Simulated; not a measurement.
**How far is PAW off for TiPd?**

```
CELL_PARAMETERS angstrom
3.18000 0.00000 0.00000
0.00000 3.18000 0.00000
0.00000 0.00000 3.18000
ATOMIC_POSITIONS crystal
Ti 0.50000 0.50000 0.50000
Pd 0.00000 0.00000 0.00000
```

Atoms are numbered in the order listed.

The conventional cell has a = 3.180 Å, b = 3.180 Å, c = 3.180 Å, α = 90.00°, β = 90.00°, γ = 90.00°. Around Ti (atom 1) lie 8 Pd at 2.75 Å. Around Pd (atom 2) lie 8 Ti at 2.75 Å.

The cell is COD entry 1523469, as deposited and not checked against the literature; nothing was relaxed.

Spin polarisation is left out, and whether a magnetic state lies lower isn't shown here.

Methods: DFT, PBE, PAW with the program's default frozen-core files, scalar-relativistic; DFT, PBE, all-electron PAW with datasets made for the crystal, scalar-relativistic; DFT, PBE, all-electron LAPW, scalar-relativistic.

For PAW: a Γ-centred 13×13×13 k mesh, Fermi–Dirac smearing of 0.08 eV, cutoff 420 eV, no spin polarisation. The crystal-made all-electron datasets (AE datasets) take a cutoff of 260 eV at this cell. LAPW targets a basis error of 0.5 meV/atom. The runs share mesh, smearing and spin set-up. Plane-wave (PAW) pressures include the program's estimate of the Pulay term.

Stress and pressure are positive in compression.

Levels count from the Fermi level.

| quantity | PAW | AE datasets | LAPW |
| --- | --- | --- | --- |
| pressure (GPa) | -0.43 | -0.46 | -0.47 |
| highest filled level at Γ (eV) | -2.999 | -2.998 | -2.998 |
| lowest empty level at Γ (eV) | 0.448 | 0.448 | 0.448 |
| highest filled level at R (eV) | -1.663 | -1.663 | -1.663 |
| lowest empty level at R (eV) | 2.310 | 2.309 | 2.309 |
| highest filled level at M (eV) | -0.721 | -0.720 | -0.720 |
| lowest empty level at M (eV) | 0.482 | 0.480 | 0.480 |

PAW's pressure differs from the LAPW value by +0.03 GPa. Datasets made for the crystal and LAPW share parts of one code, so their agreement isn't an independent check.

Time and hardware: 3 timed runs behind this (inputs of 2 atoms) needed 13 to 35 s of wall time each, on one thread of Arm Neoverse V2. Launch command: `dft run input.yaml --threads 1 --pin off --max-ram 2048MiB --backend cpu --events-out ev --progress --plain --runs-dir out`. The hosts were shared, so the times are rough. The program was a development build.
